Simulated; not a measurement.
Input and command of a calculation (plane waves; scalar-relativistic PAW potentials unless the input names others):

```yaml
crystal:
  lattice:
    - [2.7686679382, 0.0, 0.0]
    - [-1.3843339691, 2.3977367692, 0.0]
    - [0.0, 0.0, 9.6880120074]
  atoms:
    - { symbol: Mo, position: [0.0, 0.0, 0.0] }
    - { symbol: Mo, position: [0.3333333333, 0.6666666667, 0.25] }
    - { symbol: Mo, position: [0.0, 0.0, 0.5] }
    - { symbol: Mo, position: [0.6666666667, 0.3333333333, 0.75] }
basis:
  ecutwfc: 420
kpoints:
  mp_grid: { grid: [18, 18, 6] }
hamiltonian:
  xc: pbe
scf:
  occupations: { method: gaussian, width: 0.1 }
  max_iter: 100
output:
  forces: true
  eigenvalues: true
  stress: true
total_charge: -6
```

```bash
dft run input.yaml --threads 1 --pin off --max-ram 2560MiB --backend cpu --events-out ev --progress --plain --runs-dir out
```

Abridged log:
```
Basis set: ecut = 420 eV, 1281 PW (Γ), exchange–correlation on 40×40×144 points (8 copies of the dense FFT grid, shifted against one another)
Bands: 38, of which v1, the nominal top of the filled ones, is band 31 counted from 1 (30 counted from 0)
Symmetry: 24 space group operations
k-points: 148 of 1944
SCF iter   1: F=—  HF=-19711.605084 eV  |F-HF|=—  |Δ(HF+E_count)|=         —  Δρ=2.32e-1  dr2=3.36e1  ethr=1.77e-3  ⟨swp⟩=6.6  Hψ=23551  notcnv=0
SCF iter   2: F=—  HF=-19700.484334 eV  |F-HF|=—  |Δ(HF+E_count)|=    1.11e1  Δρ=1.05e-1  dr2=7.16e0  ethr=1.77e-3  ⟨swp⟩=3.0  Hψ=12863  notcnv=0  defer=262
SCF iter   3: F=—  HF=-19698.042723 eV  |F-HF|=—  |Δ(HF+E_count)|=    2.44e0  Δρ=8.32e-3  dr2=2.36e-2  ethr=1.77e-3  ⟨swp⟩=3.1  Hψ=11548  notcnv=0  defer=261
SCF iter   4: F=—  HF=-19698.086172 eV  |F-HF|=—  |Δ(HF+E_count)|=   4.34e-2  Δρ=2.14e-3  dr2=3.04e-3  ethr=3.80e-5  ⟨swp⟩=2.1  Hψ=11529  notcnv=0  defer=242
SCF iter   5: F=—  HF=-19698.085065 eV  |F-HF|=—  |Δ(HF+E_count)|=   1.11e-3  Δρ=3.07e-4  dr2=5.13e-5  ethr=4.91e-6  ⟨swp⟩=2.8  Hψ=10117  notcnv=0  defer=242
SCF iter   6: F=—  HF=-19698.085046 eV  |F-HF|=—  |Δ(HF+E_count)|=   1.87e-5  Δρ=7.53e-5  dr2=3.35e-6  ethr=8.28e-8  ⟨swp⟩=2.5  Hψ=10097  notcnv=0  defer=242
SCF iter   7: F=-19698.085045 eV  HF=-19698.085045 eV  |F-HF|=2.71e-8  |Δ(HF+E_count)|=   8.88e-7  Δρ=1.07e-5  dr2=6.15e-8  ethr=1.61e-10  ⟨swp⟩=7.6  Hψ=25695  notcnv=0
SCF 1 converged in 7 iterations: F = -19698.085045 eV  dr2 = 6.15e-8
SCF converged after 7 iterations
Free energy (F): -19698.085045 eV
Harris-Foulkes:  -19698.085045 eV  (|F-HF|=2.71e-8)
Internal energy: -19698.062785 eV  (E = F + TS)
E sigma→0 (E₀):  -19698.073915 eV
Entropy (-TS):   -0.022260 eV (-5.565 meV/atom)
Fermi energy:    21.490423 eV
--- Forces (eV/Å), atoms counted from 1 ---
  atom   1  Mo     0.00000000     0.00000000     0.00000000
  atom   2  Mo     0.00000000     0.00000000     0.00000000
  atom   3  Mo     0.00000000     0.00000000     0.00000000
  atom   4  Mo     0.00000000     0.00000000     0.00000000
--- Stress (GPa, compression-positive) ---
      -45.680187       0.000000       0.000000
        0.000000     -45.680187       0.000000
        0.000000       0.000000     -82.169212
  P = ⅓ Tr σ = -57.8432 GPa (-578.432 kbar)
```

**Question.** What should be changed?

**Answer.** The fault is a net charge on a solid that should be neutral, 6 electrons a cell too many, offset by a uniform background, so that energy and pressure hang on that convention (total_charge: not typed → -6, the first being the value of the sound run). Setting it back cures it. The run converged all the same, with a total energy on another zero, pressure -57.84 GPa (with the neutralising background of the charged cell), largest force 0.000 eV/Å, no gap on the mesh, so convergence alone doesn't show that an input is right. A reference run on usual settings, whose relaxation ended at this geometry, converged, and the end of its own relaxation has pressure 0.00 GPa, largest force 0.000 eV/Å, no gap on the mesh.

Time: 21 s on 1 thread of Arm Neoverse V1 (shared host), peak memory 0.48 GiB.